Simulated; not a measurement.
# SnSeS: the effect of functional

The system is SnSeS.

```
CELL_PARAMETERS angstrom
3.83395 0.00000 0.00000
-1.91698 3.32030 0.00000
0.00000 0.00000 6.48884
ATOMIC_POSITIONS crystal
Sn 0.33333 0.66667 0.00765
Se 0.00000 0.00000 0.75771
S 0.66667 0.33333 0.23464
```

The cell comes from a database or a generator and needn't be the stable form of this composition.

The cell isn't the ideal one: volume scaled by 1.06.

Alike in all runs:

```yaml
Program: an electronic-structure code
Task: single point
Potentials_or_basis: all-electron LAPW, scalar-relativistic
Basis_error_allowed: 0.002 eV/atom
k_mesh: 8 × 8 × 4
Occupations: fermi-dirac, width 0.05 eV
Spin: no spin polarisation
```

```csv
functional,cutoff,gap on the mesh (eV),pressure (GPa),largest force (eV/Å)
LDA,225 eV (chosen from the basis error),?,?,?
PBEsol,224 eV (chosen from the basis error),0.83,-4.0,0.47
r2SCAN,224 eV (chosen from the basis error),1.17,-3.6,0.54
```

Question: What does the run with functional LDA give?

Answer: gap on the mesh 0.75 eV; pressure -5.4 GPa; largest force 0.58 eV/Å.

Caveats: spin-orbit coupling is left out, which moves the levels of the heavy elements; this functional lacks dispersion, which binds the layers, so the pressure and a relaxed spacing across them are unreliable (some runs).

A k mesh can miss the band edges.

Runs at the PBE level aren't shown here.

Wall times with 3 atoms in the input: LDA single point, 17 s; PBEsol single point, 17 s; r2SCAN single point, 20 s. They ran on 2 threads of Arm Neoverse V2. Launch command: `dft run input.yaml --threads 2 --pin off --max-ram 6144MiB --backend cpu --events-out ev --progress --plain --runs-dir out`. The times give a sense of scale, and aren't a controlled comparison. The hosts were shared, so the times are rough. The program was a development build.
